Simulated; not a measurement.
# Relaxed lattice of Ti2C against the dispersion correction

Method: plane-wave DFT with PAW (420 eV, 500 eV for r²SCAN). Each run relaxes cell and atoms to zero pressure from this start:

```yaml
crystal:
  lattice:
    - [1.54070, 0.88952, 4.81377]
    - [-1.54070, 0.88952, 4.81377]
    - [0.00000, -1.77905, 4.81377]
  atoms:
    - { symbol: Ti, position: [0.24550, 0.24550, 0.24550] }
    - { symbol: Ti, position: [0.75450, 0.75450, 0.75450] }
    - { symbol: C, position: [0.50000, 0.50000, 0.50000] }
```

- Γ-centred k-mesh: 18×18×18
- occupation rule: Gaussian smearing, 0.1 eV
- spin treatment: unpolarised

Lengths are those of the conventional cell, space group R-3m.

| dispersion correction | a (Å) | c (Å) | volume (Å³/atom) | gap on mesh (eV) |
| --- | --- | --- | --- | --- |
| PBE, D3(BJ) | 3.046 | 14.202 | 12.68 | metal |
| PBE, D3(BJ)+ATM | 3.053 | 14.247 | 12.78 | metal |
| PBE, D4 | 3.067 | 14.342 | 12.98 | metal |
| r2SCAN, none | 3.078 | 14.463 | 13.18 | metal |
| r2SCAN, rVV10 | 3.072 | 14.405 | 13.08 | metal |

Task: What does PBE, none give?

Result: It gives:

```csv
dispersion correction,a (Å),c (Å),volume (Å³/atom),gap on mesh (eV)
"PBE, none",3.084,14.482,13.25,metal
```

Cost: 6 runs of about 6 core-minutes in all, on AMD EPYC 9B45 (Zen 5) (shared hosts).